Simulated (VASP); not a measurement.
The system is KPt.

```xyz
2
Lattice="3.0264 0.0099 -0.0171 -1.5047 2.5898 -0.0710 -0.0304 -0.1636 5.3139" Properties=species:S:1:pos:R:3 pbc="T T T"
Pt    1.5161    0.8699   -0.0350
K    -0.0152   -0.0818    2.6569
```

The cell comes from a database or a generator and needn't be the stable form of this composition.

The cell isn't the ideal one: cell strained at random at fixed volume.

```yaml
Program: VASP 6.6.1
Task: relaxation of cell and atoms
Functional: PBEsol
Potentials_or_basis: VASP PAW PBE potentials, release 64 (Pt, K_sv)
Cutoff: 600 eV
k_mesh: 10 × 10 × 5
Occupations: methfessel-paxton, width 0.1 eV
Spin: no spin polarisation
```

At the start: pressure -3.7 GPa; volume 20.84 Å³/atom.

**Question.** How do energy, volume and symmetry change on relaxing?

**Answer.** Over 15 steps the energy falls by 23.7 meV/atom and the volume is 19.61 Å³/atom (-5.9 %); space group P-6m2 (No. 187, to 0.05 Å).

Step by step:
```tsv
step	energy change (eV)	largest force (eV/Å)	pressure (GPa)	volume (Å³)
1	0.0000	0.0254	-3.66	41.69
2	-0.0419	0.0187	0.74	38.87
3	-0.0421	0.0190	0.45	39.02
4	-0.0446	0.0121	0.08	39.18
5	-0.0447	0.0108	-0.02	39.21
6	-0.0456	0.0065	-0.06	39.24
7	-0.0470	0.0084	-0.19	39.31
8	-0.0472	0.0059	0.22	39.10
9	-0.0473	0.0062	0.16	39.13
10	-0.0474	0.0024	0.03	39.19
11	-0.0474	0.0023	0.03	39.19
12	-0.0474	0.0021	0.01	39.20
13	-0.0474	0.0022	0.02	39.20
14	-0.0474	0.0024	0.02	39.19
15	-0.0474	0.0014	-0.03	39.22
```

Final structure:
```cif
data_structure
_symmetry_space_group_name_H-M 'P 1'
_symmetry_Int_Tables_number 1
_cell_length_a 2.9245
_cell_length_b 2.9205
_cell_length_c 5.3048
_cell_angle_alpha 90.050
_cell_angle_beta 89.991
_cell_angle_gamma 120.039
_cell_volume 39.22
loop_
_atom_site_label
_atom_site_type_symbol
_atom_site_fract_x
_atom_site_fract_y
_atom_site_fract_z
_atom_site_occupancy
Pt1 Pt 0.66590 0.33160 0.00002 1
K1 K 0.00077 0.00174 0.49998 1
```

Caveat: the PAW data sets were made with another functional, which shifts forces and pressure a little.

The PBEsol cell relaxation behind this (2 atoms in its input) took 11 min of wall time on one MPI rank of Intel Xeon Platinum 8259CL (Skylake/Cascade Lake). The host was shared with other jobs, which can slow a run.
